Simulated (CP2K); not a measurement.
AlAs under changes of volume

One of the cells (18.577 Å³/atom); the others are scaled copies at fixed shape and fractional positions:

```
As Al
1.0
     3.74548    0.00000    0.00000
     1.87274    3.24368    0.00000
     1.87274    1.08123    3.05817
As Al
1 1
Cartesian
  0.0000 0.0000 0.0000
  3.7455 2.1625 1.5291
```

Measurements of this composition are mostly on another form, of space group No. 216.

```yaml
Program: CP2K 2026.2
Functional: LDA
Potentials_or_basis: GTH_POTENTIALS As GTH-PADE-q5, Al GTH-PADE-q3; TZVP-MOLOPT-PBE-GTH basis
Density_cutoff: 6123 eV
k_mesh: 9 × 9 × 9
Occupations: fermi-dirac, width 0.05 eV
Spin: no spin polarisation
```

```tsv
volume (Å³/atom)	energy over the lowest point (meV/atom)	pressure (GPa)
17.462	0.00	1.0
17.834	0.20	-0.9
18.206	?	?
18.577	12.77	-4.2
18.949	24.25	-5.5
19.320	38.64	-6.7
19.692	55.61	-7.8
```

Q: What does the run at 18.206 Å³/atom give?

A: Energy over the lowest point 4.62 meV/atom; pressure -2.6 GPa.

Worked out: A Birch-Murnaghan fit of order 3 (a polynomial in V^(-2/3)) to the other rows has its minimum at 17.63 Å³/atom with B0 = V·E''(V) = 92 GPa and B' = 4.8. It gives 4.62 meV/atom at 18.206 Å³/atom, against the run's 4.62, and -dE/dV = -2.7 GPa, against -2.6.

Energies are extrapolated to zero smearing.

Caveats: the basis of atomic orbitals isn't converged, which shifts pressures, moduli and gaps.

Time and hardware: 7 timed runs behind this (LDA single point; inputs of 2 atoms) took 17 to 23 s of wall time each (median 20 s), on one thread of AMD EPYC 9R45 (Zen 5). Launch command: `OMP_NUM_THREADS=1 cp2k.psmp -i alas_eos.inp -o alas_eos.out`. The hosts were shared with other jobs.
